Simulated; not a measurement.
**Two runs on TiPt**

The cell is COD entry 1523470, as deposited and not checked against the literature; nothing was relaxed. The listed cell was then made from it by scaling, straining or moving an atom.

First run: DFT, PBE, all-electron PAW with datasets made for the crystal, scalar-relativistic.

Command: `dft run input.yaml --threads 1 --pin off --max-ram 2048MiB --backend cpu --events-out ev --progress --plain --runs-dir out` The run took 14 s on 1 thread of Intel(R) Xeon(R) Platinum 8375C CPU @ 2.90GHz (Ice Lake) (shared host).

```yaml
crystal:
  lattice:
    - [3.192, 0.03192, 0.03192]
    - [0.03192, 3.192, 0.03192]
    - [0.03192, 0.03192, 3.192]
  atoms:
    - { symbol: Ti, position: [0.5, 0.5, 0.5] }
    - { symbol: Pt, position: [0.0, 0.0, 0.0] }
kpoints:
  mp_grid: { grid: [10, 10, 10] }
scf:
  occupations: { method: fermi_dirac, width: 0.05 }
hamiltonian:
  xc: pbe
  pseudopotentials: { kind: all_electron, datasets: crystal }
output:
  forces: true
  stress: true
  eigenvalues: true
  efg: { contact_densities: true }
```

Result: converged; pressure -1.79 GPa; no gap on the k mesh; 9 SCF iterations.

Spin–orbit coupling is left out, though it moves levels of the heavy atoms by tenths of an eV or more.

The input is then changed:

```diff
@@ -11,7 +11,9 @@
 scf:
   occupations: { method: fermi_dirac, width: 0.05 }
+  mixing: { preconditioner: resta }
 hamiltonian:
   xc: pbe
   pseudopotentials: { kind: all_electron, datasets: crystal }
+  hubbard: { sites: [{ species: Ti, l: d, u_eff: 3.0 }], double_counting: fll }
 output:
   forces: true
```

Question: What does the second run give?

Answer: It was refused before any iteration. The program says:
```
Error: 2 input errors — fix all and re-run
  2. hamiltonian.pseudopotentials.datasets: crystal with hamiltonian.hubbard without hamiltonian.hubbard.projectors: augmentation-sphere — beside datasets made for the crystal a Hubbard term projects on shells inside the augmentation spheres: set hamiltonian.hubbard.projectors: augmentation-sphere, with a U that was fitted under it, at the same cutoff radius
```
